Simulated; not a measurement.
HBr (started from an entry of an open crystallographic database) with hydrogen sites as listed, relaxed with r2SCAN+rVV10: 9 runs in a PAW code, each a construction of maximally localised Wannier functions. Space group Cmc2_1 (No. 36), orthorhombic; conventional cell a = 6.113 Å, b = 5.226 Å, c = 5.383 Å, 21.49 Å³ an atom. Around H lie 1 Br at 1.45 Å; around Br lie 1 H at 1.45 Å. (Simulation; spin polarisation is off.)

```
CELL_PARAMETERS angstrom
3.05628 -2.61301 0.00000
3.05628 2.61301 0.00000
0.00000 0.00000 5.38278
ATOMIC_POSITIONS crystal
H 0.94010 0.05990 0.18434
H 0.05990 0.94010 0.68434
Br 0.74271 0.25729 0.99466
Br 0.25729 0.74271 0.49466
```

Windows count from the top of the filled bands; a dash means that no such window was set (without an outer window there is no disentanglement). Rows marked drawn have settings drawn at random (some not listed).

```csv
functional,SCF mesh,trial orbitals,functions,mesh,window (eV),frozen (eV),settings,Ω total (Å²),Ω invariant (Å²),largest spread (Å²),least projectability,"interpolation miss of the model's filled bands (eV, to the nearest computed level)"
PBE,6×6×4,"Br s, Br p",8,4×4×4,–,–,chosen,8.83,7.61,1.22,0.82,0.022
PBE,6×6×4,"Br s, Br p",8,4×4×2,–,–,chosen,8.59,7.34,1.19,0.82,0.039
PBE,6×6×4,"Br s, Br p",8,6×6×4,–,–,chosen,8.99,7.77,1.25,0.82,0.003
PBE,6×6×4,Br p,6,4×4×4,–,–,chosen,9.49,9.33,1.69,0.80,0.024
r2SCAN,6×6×4,"Br s, Br p",8,4×4×4,–,–,chosen,8.71,7.47,1.20,0.82,0.019
r2SCAN,6×6×4,Br p,6,4×4×4,–,–,chosen,9.37,9.21,1.65,0.80,0.020
HSE06,4×4×4,"Br s, Br p",8,4×4×4,–,–,chosen,8.63,7.39,1.18,0.82,–
HSE06,4×4×4,Br p,6,4×4×4,–,–,chosen,9.30,9.14,1.63,0.80,–
PBE,6×6×4,"Br s, Br p, H s",10,4×4×4,-21.9 to +13.4,–,drawn,10.06,8.68,1.06,0.81,0.416
```

1 of the rows take their functions from a window without a frozen part or with a poor projection: such a subspace needn't follow the bands named, so its spread can't be set beside the others.

A dash in the last column means that the miss wasn't evaluated.

For Br s, Br p with PBE the spread goes 8.59 Å² (4×4×2), 8.83 Å² (4×4×4), 8.99 Å² (6×6×4): finite differences on a coarse mesh understate it.

Spin-orbit coupling is left out.

Timing: 9 timed runs behind this (inputs of 4 atoms) took 3.3 to 61 s of wall time each (median 6 s), on 4 threads of Arm Neoverse V1. Launch command: `dft run input.yaml --threads 4 --pin off --max-ram 3686MiB --backend cpu --events-out ev --progress --plain --runs-dir out`. The hosts were shared, and the program was a development build.
